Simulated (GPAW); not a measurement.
# SrO (Fm-3m) in GPAW: settings compared

The runs below take SrO through single point, relaxation of cell and atoms, with PBE, PBEsol, PBEsol+D3, PBEsol+D3(BJ).

Everything below comes from runs of GPAW 26.7.0. Logs are shortened: lines on timing, memory, paths and dates and some standing lists are left out, and cuts for length are marked. The log counts tension as positive stress, the text compression.

## (1) Starting point

Symmetry: Fm-3m, No. 225, cubic system. The conventional cell has a = 5.133 Å, b = 5.133 Å, c = 5.133 Å, α = 90.00°, β = 90.00°, γ = 90.00°. Sr (site symmetry m-3m) is surrounded by 6 O at 2.57 Å. Around O (site symmetry m-3m) lie 6 Sr at 2.57 Å.

## (2) Single point, PBE

The input, run.py:

```python
from ase.dft.bandgap import bandgap
from ase.io import read, write
from ase.units import GPa
from gpaw import GPAW, PW

atoms = read('SrO.cif')

calc = GPAW(mode=PW(900),
            xc='PBE',
            kpts={'size': (7, 7, 7), 'gamma': True},
            occupations={'name': 'fermi-dirac', 'width': 0.05},
            nbands=16,
            convergence={'density': 1e-05, 'energy': 1e-05},
            maxiter=100,
            txt='gpaw.txt')
atoms.calc = calc
energy = atoms.get_potential_energy()
forces = atoms.get_forces()
stress = atoms.get_stress()
calc.write('gs.gpw')
write('result.traj', atoms)
print(f'Energy: {energy:.6f} eV')
print('Forces (eV/A):')
print(forces.round(4))
print('Stress (GPa):', (stress / GPa).round(3))
print('Fermi level:', round(calc.get_fermi_level(), 4), 'eV')
print(f'Gap: {bandgap(calc)[0]:.4f} eV, direct: {bandgap(calc, direct=True)[0]:.4f} eV')
```

The input, SrO.cif:

```cif
data_SrO
_cell_length_a 3.62929627
_cell_length_b 3.62929627
_cell_length_c 3.62929627
_cell_angle_alpha 60.00000000
_cell_angle_beta 60.00000000
_cell_angle_gamma 60.00000000
_space_group_name_H-M_alt 'P1'
_space_group_name_Hall 'P 1'
_space_group_IT_number 1
loop_
_space_group_symop_operation_xyz
'x,y,z'
loop_
_atom_site_label
_atom_site_type_symbol
_atom_site_symmetry_multiplicity
_atom_site_Wyckoff_symbol
_atom_site_fract_x
_atom_site_fract_y
_atom_site_fract_z
_atom_site_occupancy
Sr1 Sr 1 a 0.5000000000 0.5000000000 0.5000000000 1
O1 O 1 a 0.0000000000 0.0000000000 0.0000000000 1
```

Potentials or basis: GPAW PAW data sets (gpaw-data 1.2.1), pw.

The run is started by

```bash
> OMP_NUM_THREADS=1 python run.py
```

gpaw.txt:

```text
__  _  _
 | _ |_)|_||  |
 |__||  | ||/\| - 26.7.0

Input parameters:
  mode=PW(ecut=900.0000000000001),
  convergence={'density': 1e-05, 'energy': 1e-05},
  kpts=MonkhorstPack(size=(7, 7, 7), gamma=True),
  maxiter=100,
  nbands=16,
  occupations=Occupations(name='fermi-dirac', width=0.05),
  xc=XC(name='PBE')

Diagonalizing LCAO Hamiltonian
Converting LCAO to pw mode

                  Sr

       O

Atoms  # Å, Bohr magnetons
|   | symbol |        x |        y |        z |    initial magnetic moments |
|---|--------|----------|----------|----------|-----------------------------|
| 0 |     Sr | 3.629296 | 2.095375 | 1.481654 | ( 0.0000,  0.0000,  0.0000) |
| 1 |      O | 0.000000 | 0.000000 | 0.000000 | ( 0.0000,  0.0000,  0.0000) |

Unit cell  # Å
| periodic |        x |        y |        z |  lengths |    angles |
|----------|----------|----------|----------|----------|-----------|
|      yes | 3.629296 | 0.000000 | 0.000000 | 3.629296 | 60.000000 |
|      yes | 1.814648 | 3.143063 | 0.000000 | 3.629296 | 60.000000 |
|      yes | 1.814648 | 1.047688 | 2.963308 | 3.629296 | 60.000000 |

Number of symmetries: 48
Symmetry operations  # r_c * U_cc + t_c -> r_c
|    | kind |            matrix            |
|----|------|------------------------------|
|  0 |  σ   |  1, 0, 0,  1, 0,-1,  1,-1, 0 |
|  1 |  C2  |  1, 0, 0,  1,-1, 0,  1, 0,-1 |
|  2 |  E   |  1, 0, 0,  0, 1, 0,  0, 0, 1 |
|  3 |  σ   |  1, 0, 0,  0, 0, 1,  0, 1, 0 |
|  4 |  C4  |  1, 0,-1,  1, 0, 0,  1,-1, 0 |
|  5 |  S6  |  1, 0,-1,  1,-1, 0,  1, 0, 0 |
|  6 |  σ   |  1, 0,-1,  0, 1,-1,  0, 0,-1 |
|  7 |  C3  |  1, 0,-1,  0, 0,-1,  0, 1,-1 |
|  8 |  S6  |  1,-1, 0,  1, 0, 0,  1, 0,-1 |
|  9 |  C4  |  1,-1, 0,  1, 0,-1,  1, 0, 0 |
| 10 |  C3  |  1,-1, 0,  0,-1, 1,  0,-1, 0 |
| 11 |  σ   |  1,-1, 0,  0,-1, 0,  0,-1, 1 |
| 12 |  σ   |  0, 1, 0,  1, 0, 0,  0, 0, 1 |
| 13 |  C4  |  0, 1, 0,  0, 1,-1, -1, 1, 0 |
| 14 |  C3  |  0, 1, 0,  0, 0, 1,  1, 0, 0 |
| 15 |  S6  |  0, 1, 0, -1, 1, 0,  0, 1,-1 |
| 16 |  C2  |  0, 1,-1,  1, 0,-1,  0, 0,-1 |
| 17 |  σ   |  0, 1,-1,  0, 1, 0, -1, 1, 0 |
| 18 |  S4  |  0, 1,-1,  0, 0,-1,  1, 0,-1 |
| 19 |  C4  |  0, 1,-1, -1, 1, 0,  0, 1, 0 |
| 20 |  C3  |  0, 0, 1,  1, 0, 0,  0, 1, 0 |
| 21 |  σ   |  0, 0, 1,  0, 1, 0,  1, 0, 0 |
| 22 |  S6  |  0, 0, 1,  0,-1, 1, -1, 0, 1 |
| 23 |  C4  |  0, 0, 1, -1, 0, 1,  0,-1, 1 |
| 24 |  S4  |  0, 0,-1,  1, 0,-1,  0, 1,-1 |
| 25 |  C3  |  0, 0,-1,  0, 1,-1,  1, 0,-1 |
| 26 |  C2  |  0, 0,-1,  0,-1, 0, -1, 0, 0 |
| 27 |  S6  |  0, 0,-1, -1, 0, 0,  0,-1, 0 |
| 28 |  S4  |  0,-1, 1,  1,-1, 0,  0,-1, 0 |
| 29 |  C4  |  0,-1, 1,  0, 0, 1, -1, 0, 1 |
| 30 |  C2  |  0,-1, 1,  0,-1, 0,  1,-1, 0 |
| 31 |  σ   |  0,-1, 1, -1, 0, 1,  0, 0, 1 |
| 32 |  C3  |  0,-1, 0,  1,-1, 0,  0,-1, 1 |
| 33 |  S6  |  0,-1, 0,  0, 0,-1, -1, 0, 0 |
| 34 |  S4  |  0,-1, 0,  0,-1, 1,  1,-1, 0 |
| 35 |  C2  |  0,-1, 0, -1, 0, 0,  0, 0,-1 |
| 36 |  C2  | -1, 1, 0,  0, 1, 0,  0, 1,-1 |
| 37 |  S6  | -1, 1, 0,  0, 1,-1,  0, 1, 0 |
| 38 |  S4  | -1, 1, 0, -1, 0, 1, -1, 0, 0 |
| 39 |  C3  | -1, 1, 0, -1, 0, 0, -1, 0, 1 |
| 40 |  S6  | -1, 0, 1,  0, 0, 1,  0,-1, 1 |
| 41 |  C2  | -1, 0, 1,  0,-1, 1,  0, 0, 1 |
| 42 |  C3  | -1, 0, 1, -1, 1, 0, -1, 0, 0 |
| 43 |  S4  | -1, 0, 1, -1, 0, 0, -1, 1, 0 |
| 44 |  C2  | -1, 0, 0,  0, 0,-1,  0,-1, 0 |
| 45 |  i   | -1, 0, 0,  0,-1, 0,  0, 0,-1 |
| 46 |  σ   | -1, 0, 0, -1, 1, 0, -1, 0, 1 |
| 47 |  C2  | -1, 0, 0, -1, 0, 1, -1, 1, 0 |

BZ-sampling:
  Number of BZ points: 343
  Number of IBZ points: 20

  Monkhorst-Pack size: [7, 7, 7]
  Monkhorst-Pack shift: [0, 0, 0]

K-points  # in reciprocal-cell coordinates
|     |                                coordinates |     weight |
|-----|--------------------------------------------|------------|
|   0 | (  0.00000000,   0.00000000,   0.00000000) | 0.00291545 |
|   1 | (  0.14285714,   0.14285714,   0.00000000) | 0.01749271 |
|   2 | (  0.14285714,   0.14285714,   0.14285714) | 0.02332362 |
|   3 | (  0.28571429,   0.14285714,   0.14285714) | 0.03498542 |
|   4 | (  0.28571429,   0.28571429,   0.00000000) | 0.01749271 |
|   5 | (  0.28571429,   0.28571429,   0.14285714) | 0.06997085 |
|   6 | (  0.28571429,   0.28571429,   0.28571429) | 0.02332362 |
|   7 | (  0.42857143,  -0.28571429,  -0.28571429) | 0.03498542 |
|   8 | (  0.42857143,   0.28571429,  -0.42857143) | 0.13994169 |
|   9 | (  0.42857143,   0.28571429,  -0.28571429) | 0.06997085 |
| ... |                                            |            |
|  19 | (  0.42857143,   0.42857143,   0.42857143) | 0.02332362 |

Plane wave coefficients: 2089
Cutoff: 900.0000000000001 eV

Spin-components: 1 (collinear spins)
Bands:           16
Projectors:      10
Spin-degeneracy: 2
Datatype:        complex128

Parallelization:
  kpt:    1
  domain: 1
  band:   1

Density:
  Valence electrons: 16.0
  Components: 1
  Grid points: [27 27 27]
  Charge: 0.0  # |e|

Potential:
  Grid points: [27 27 27]

species:
  Sr:
    name:    Strontium
    Z:       38.0
    valence: 10
    core:    28
    charge:  0.0  # [|e|]
    compensation charges:
      type: gauss
      rc: 0.40  # [Å]
      lmax: 2
    cutoffs:
      filter: 2.39  # [Å]
      core: 1.85  # [Å]
    projectors
    | kind |    occ | energy [eV] | rcut [Å] |
    |------|--------|-------------|----------|
    |   4s |  2.000 |     -40.883 |    1.291 |
    |   5s |  2.000 |      -3.525 |    1.291 |
    |   4p |  6.000 |     -22.826 |    1.291 |
    |    p |        |       4.386 |    1.291 |
    |    d |        |       0.000 |    1.254 |

    Using partial waves for Sr as LCAO basis

  O:
    name:    Oxygen
    Z:       8.0
    valence: 6
    core:    2
    charge:  0.0  # [|e|]
    compensation charges:
      type: gauss
      rc: 0.21  # [Å]
      lmax: 2
    cutoffs:
      filter: 1.17  # [Å]
      core: 0.83  # [Å]
    projectors
    | kind |    occ | energy [eV] | rcut [Å] |
    |------|--------|-------------|----------|
    |   2s |  2.000 |     -23.961 |    0.688 |
    |   2p |  4.000 |      -9.029 |    0.598 |
    |    s |        |       3.251 |    0.688 |
    |    p |        |      18.182 |    0.598 |
    |    d |        |       0.000 |    0.619 |

    Using partial waves for O as LCAO basis

Reference energy: -88537.622309  # eV

eigensolver:
  PPCG
  Converge bands: occupied
  niter=2

density mixing:
  MSR1-Mixer
  Pratt-step length: 0.05
  Maximum mixing coefficient: 0.75
  Old densities: 10
  SVD Regularization: 0.005
  Good broyden scale: 1.0
  Trust region scale: 1.0
  Backstep threshold: 4.0
  History deletion threshold: 6.0
  Fourier metric: weight=20.0, sigma=0.015

occupation numbers:
  Fermi-Dirac:
    width: 0.0500  # eV

poisson solver:
  ecut: 7200.000000000001  # eV

xc functional:
  name: PBE with 2 nearest neighbor stencil

convergence criteria:
- Maximum integral of absolute [dens]ity change: 1e-05 electrons / valence electron
- Maximum [total energy] change in last 3 cyles: 1e-05 eV / valence electron
- Maximum integral of absolute [eigenst]ate change: 4e-08 eV^2 / valence electron
maximum number of iterations: 100

SCF iterations
|iter     | |      energy | eigst |  dens |
|---------|-|-------------|-------|-------|
|iter:   1| |  -13.851110 | +0.49 |       |
|iter:   2| |  -13.352972 | -1.91 | -0.92 |
|iter:   3| |  -12.283229 | -1.19 | -0.98 |
|iter:   4| |  -12.280806 | -2.80 | -1.44 |
|iter:   5| |  -12.292056 | -3.18 | -1.65 |
|iter:   6| |  -12.291916 | -4.85 | -2.67 |
|iter:   7| |  -12.291985c| -5.45 | -3.07 |
|iter:   8| |  -12.291991c| -6.63 | -3.60 |
|iter:   9| |  -12.291991c| -7.44c| -4.64 |
|iter:  10| |  -12.291992c| -7.73c| -5.03c|

Converged in 10 steps
Energy contributions relative to reference atoms: (reference = -88537.622309)

Energy contributions:
  Kinetic:          16.766072
  Coulomb:         -13.880332
  Zero:             -0.108474
  External:          0.000000
  Xc:              -15.069258
  Entropy:          -0.000000
  Spinorbit:         0.000000
  ----------------------------
  Free energy:     -12.291992
  Extrapolated:    -12.291992

dipole moment: (-20.382778, -11.768003, -8.321234)  # |e|*Ang

Fermi level: 6.167
Eigenvalues  # (at kpt = [0.000, 0.000, 0.000])
| band index |      eig [eV] | occ [0-2] |
|------------|---------------|-----------|
|          0 |       -27.101 |     2.000 |
|          1 |        -9.883 |     2.000 |
|          2 |        -8.757 |     2.000 |
|          3 |        -8.757 |     2.000 |
|          4 |        -8.757 |     2.000 |
|          5 |         5.151 |     2.000 |
[... 8 lines left out ...]
|         14 |        17.651 |     0.000 |
|         15 |        28.472 |     0.000 |

Gap: 3.454 eV
Transition (v -> c):
  (s=0, k=0, n=7, [0.00, 0.00, 0.00]) -> (s=0, k=16, n=8, [0.43, 0.43, 0.00])
Direct/indirect transitions are different
Direct gap: 3.541 eV
Transition at: (s=0, k=16, n=7, [0.43, 0.43, 0.00])

Forces  # eV/Ang
|        x |        y |       z |
|----------|----------|---------|
| -0.00000 | -0.00000 | 0.00000 |  # Sr   0
|  0.00000 |  0.00000 | 0.00000 |  # O    1

Stress tensor  # eV/Ang^3
|         x |         y |         z |
|-----------|-----------|-----------|
| -0.024376 |  0.000000 |  0.000000 |
|  0.000000 | -0.024376 | -0.000000 |
|  0.000000 |  0.000000 | -0.024376 |

# Writing to gs.gpw (mode='')
```

Run time: 12 s. Hardware: 1 thread of AMD EPYC 7B13 (Zen 3), shared host; peak memory 0.17 GiB.

Results:

```yaml
Free_energy: -12.2920 eV
Pressure: 3.9 GPa
Band_gap_on_the_k_mesh: 3.45 eV, indirect (least direct gap 3.54 eV)
```

Levels at points of the mesh, in eV from the valence-band top:
| k point | band 6 | band 7 | band 8 | band 9 | band 10 | band 11 |
| --- | --- | --- | --- | --- | --- | --- |
| (0.00, 0.00, 0.00) | 0.00 | 0.00 | 0.00 | 4.06 | 6.30 | 6.30 |

Caveat: an odd mesh through Γ misses points on the zone boundary, where band edges often lie.

## (3) Relaxation of cell and atoms, PBEsol

The input, run.py:

```python
from ase import Atoms
from ase.filters import FrechetCellFilter
from ase.io import write
from ase.optimize import BFGS
from gpaw import GPAW, PW, setup_paths

setup_paths.insert(0, '.')

atoms = Atoms(['Sr', 'O'],
              cell=[[0.0, 2.5663, 2.5663],
                    [2.5663, 0.0, 2.5663],
                    [2.5663, 2.5663, 0.0]],
              scaled_positions=[[0.5, 0.5, 0.5],
                                [0.0, 0.0, 0.0]],
              pbc=True)

calc = GPAW(mode=PW(800),
            xc='PBEsol',
            kpts={'size': (9, 9, 9), 'gamma': True},
            occupations={'name': 'fermi-dirac', 'width': 0.05},
            nbands=16,
            convergence={'density': 1e-05, 'forces': 0.0001},
            maxiter=150,
            txt='gpaw.txt')
atoms.calc = calc
opt = BFGS(FrechetCellFilter(atoms), trajectory='relax.traj', logfile='-')
done = opt.run(fmax=0.02, steps=60)
calc.write('gs.gpw')
write('result.traj', atoms)
print('Converged:', done)
print('Cell:', atoms.cell.cellpar().round(4))
print('Volume:', round(atoms.get_volume(), 4))
print(atoms.get_scaled_positions().round(5))
```

Potentials or basis: PAW data sets generated in the run's folder for this functional, pw.

The run is started by

```bash
> gpaw-setup -f PBEsol O Sr
> OMP_NUM_THREADS=1 python run.py
```

Run time: 17 s. Hardware: 1 thread of Arm Neoverse V2, shared host; peak memory 0.16 GiB.

It converged, with:

| Item | Value |
| --- | --- |
| Free energy | -12.8836 eV |
| Pressure after relaxing | 0.0 GPa |
| Band gap on the k mesh | 3.31 eV, indirect (least direct gap 3.39 eV) |

Final structure:
```yaml
crystal:
  lattice:
    - [0.00000, 2.56630, 2.56630]
    - [2.56630, 0.00000, 2.56630]
    - [2.56630, 2.56630, 0.00000]
  atoms:
    - { symbol: Sr, position: [0.50000, 0.50000, 0.50000] }
    - { symbol: O, position: [0.00000, 0.00000, 0.00000] }
```

Levels at points of the mesh, in eV from the valence-band top:
| k point | band 6 | band 7 | band 8 | band 9 | band 10 | band 11 |
| --- | --- | --- | --- | --- | --- | --- |
| (0.00, 0.00, 0.00) | 0.00 | 0.00 | 0.00 | 3.90 | 6.25 | 6.25 |

Caveat: the relaxation stopped at its first step, so nothing moved; the real-space grid changes only in steps as the cell moves; an odd mesh through Γ misses points on the zone boundary, where band edges often lie.

(Continued in part 2 of 2.)
